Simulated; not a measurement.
**Where the states of CaGe$_{2}$ lie**

```cif
data_structure
_symmetry_space_group_name_H-M 'R-3m:H'
_symmetry_Int_Tables_number 166
_cell_length_a 3.9754
_cell_length_b 3.9754
_cell_length_c 15.7428
_cell_angle_alpha 90.000
_cell_angle_beta 90.000
_cell_angle_gamma 120.000
_cell_volume 215.46
loop_
_atom_site_label
_atom_site_type_symbol
_atom_site_symmetry_multiplicity
_atom_site_Wyckoff_symbol
_atom_site_fract_x
_atom_site_fract_y
_atom_site_fract_z
_atom_site_occupancy
Ca1 Ca 3 a 0.00000 0.00000 0.00000 1
Ge1 Ge 6 c 0.00000 0.00000 0.79852 1
```

The runs use the primitive cell with vectors (1.988, 1.148, 5.248), (-1.988, 1.148, 5.248), (0.000, -2.295, 5.248) Å, to which the k mesh refers.

Structure from Materials Project entry mp-567456 (possibly hypothetical), not relaxed further.

Level of theory: DFT, PBEsol, all-electron LAPW, scalar-relativistic.

Sampling and basis: a Γ-centred 12×12×12 k mesh, Fermi–Dirac smearing of 0.03 eV, basis error target 1 meV/atom, no spin polarisation.

States per eV and cell, averaged over 0.6 eV, from -10.0 to 2.4 eV, with energies (bin centres) from the Fermi level; empty bins are left out. 

| E (eV) | total |
| --- | --- |
| -9.8 | 0.99 |
| -9.2 | 0.61 |
| -8.6 | 0.08 |
| -8.0 | 0.65 |
| -7.4 | 0.81 |
| -6.8 | 0.60 |
| -6.2 | 0.86 |
| -5.6 | 0.34 |
| -5.0 | 0.05 |
| -4.4 | 0.07 |
| -3.8 | 1.57 |
| -3.2 | 1.43 |
| -2.6 | 1.88 |
| -2.0 | 2.09 |
| -1.4 | 2.01 |
| -0.8 | 0.70 |
| -0.2 | 0.33 |
| 0.4 | 1.34 |
| 1.0 | 1.76 |
| 1.6 | 1.86 |
| 2.2 | 2.21 |

Timing: the run behind this (3 atoms in its input) needed 2.2 min on one thread (processor not recorded). The program was a development build.
